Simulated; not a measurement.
**BaMg2As2: the band gap up the ladder of functionals**

An exercise on one series of results from a longer session: the logs are not shown, and one member is left open.

The runs shown are made with an electronic-structure code. PAW datasets, plane waves. Calculated at 0 K for a non-magnetic cell.

## The system as given

The cell was relaxed beforehand with r2SCAN.

Space group P-3m1 (No. 164), trigonal; a = 4.486 Å, c = 7.756 Å in the conventional setting, 27.03 Å³ an atom. Near Ba stand 6 As at 3.35 Å; near Mg stand 4 As at 2.70–2.71 Å; near As stand 4 Mg at 2.70–2.71 Å and 3 Ba at 3.35 Å.

As a file:

```cif
data_structure
_symmetry_space_group_name_H-M 'P 1'
_symmetry_Int_Tables_number 1
_cell_length_a 4.4858
_cell_length_b 4.4858
_cell_length_c 7.7563
_cell_angle_alpha 90.000
_cell_angle_beta 90.000
_cell_angle_gamma 120.000
_cell_volume 135.17
loop_
_atom_site_label
_atom_site_type_symbol
_atom_site_fract_x
_atom_site_fract_y
_atom_site_fract_z
_atom_site_occupancy
Ba1 Ba 0.00000 0.00000 0.00000 1
Mg1 Mg 0.66667 0.33333 0.37741 1
Mg2 Mg 0.33333 0.66667 0.62259 1
As1 As 0.66667 0.33333 0.72571 1
As2 As 0.33333 0.66667 0.27429 1
```

The first run:

input.yaml reads:

```yaml
crystal:
  lattice:
    - [4.485834718, 0.0, 0.0]
    - [-2.242917359, 3.8848468229, 0.0]
    - [0.0, 0.0, 7.7562702116]
  atoms:
    - { symbol: Ba, position: [0.0, 0.0, 0.0] }
    - { symbol: Mg, position: [0.6666666667, 0.3333333333, 0.3774104072] }
    - { symbol: Mg, position: [0.3333333333, 0.6666666667, 0.6225895928] }
    - { symbol: As, position: [0.6666666667, 0.3333333333, 0.7257062272] }
    - { symbol: As, position: [0.3333333333, 0.6666666667, 0.2742937728] }
kpoints:
  mp_grid: { grid: [6, 6, 4] }
  band_path:
    path:
      - [[0.0, 0.0, 0.0], [0.5, -7.644606070645e-17, -8.734954679956e-19], [0.3333333333333, 0.3333333333333, -5.82330311997e-19], [0.0, 0.0, 0.0], [-9.436979672544e-36, 1.8077360562e-36, 0.5], [0.5, -7.637284464469e-17, 0.5], [0.3333333333333, 0.3333333333333, 0.5], [-9.436979672544e-36, 1.8077360562e-36, 0.5]]
      - [[0.5, -7.637284464469e-17, 0.5], [0.5, -7.644606070645e-17, -8.734954679956e-19]]
      - [[0.3333333333333, 0.3333333333333, 0.5], [0.3333333333333, 0.3333333333333, -5.82330311997e-19]]
    npoints: 10
hamiltonian:
  xc: pbe
scf:
  occupations: { method: fermi_dirac, width: 0.02 }
  n_extra_bands: 5
output:
  forces: true
  stress: true
  eigenvalues: true
  write_density: true
  write_potential: true
  elf: true
  volumetric_format: npy
```

On the command line:

```sh
> dft run input.yaml --threads 4 --pin off --max-ram 5529MiB --backend cpu --events-out ev --progress --plain --runs-dir out
```

Steps of the session up to this table: PBE bands along the symmetry lines; r2SCAN; Single point with HSE06; Single point with PBE+SOC; Single point with PBE0; LDA at the same geometry; DDH-PBE0 at the same geometry; Single point with r2SCAN0.

One table of the session follows, with a row left open; its other results are not shown here.

| level | gap (eV) |
| --- | --- |
| PBE | 1.09 |
| r2SCAN | 1.44 |
| HSE06 | 1.67 |
| PBE+SOC | ? |
| PBE0 | 2.30 |
| LDA | 1.02 |
| DDH-PBE0 | 1.61 |
| r2SCAN0 | 2.53 |

Q: Estimate the row for PBE+SOC from the others.

The run gave: gap (eV): 1.00. In the column «gap (eV)» it is the lowest.

Meshes: PBE 6×6×4, r2SCAN 6×6×4, HSE06 6×6×2, PBE+SOC 6×6×4, PBE0 6×6×2, LDA 6×6×4, DDH-PBE0 6×6×2, r2SCAN0 6×6×2

In words: The gap runs from 1.00 eV (PBE+SOC) to 2.53 eV (r2SCAN0). Against HSE06, PBE is short by 0.58 eV, at 65 % of it, and r2SCAN 86 %. PBE0 lies 0.64 eV above HSE06, which differs from it by screening the long-range exchange.

Limits of these values: Warnings in the runs' records: stress exchange threshold loose, stress scf threshold loose.

Run times: 8 timed runs behind this (inputs of 5 atoms) took 1.7 s to 2 min of wall time each (median 36 s), on 4 threads of Intel Xeon Platinum 8488C (Sapphire Rapids). For example: LDA single point, 1.7 s; PBE band structure, 3.1 s; r2SCAN single point, 3.3 s; PBE0 single point, 60 s; HSE06 single point, 60 s; r2SCAN0 single point, 81 s. Each time covers all that its run computed. The hosts were shared, and the program was a development build.
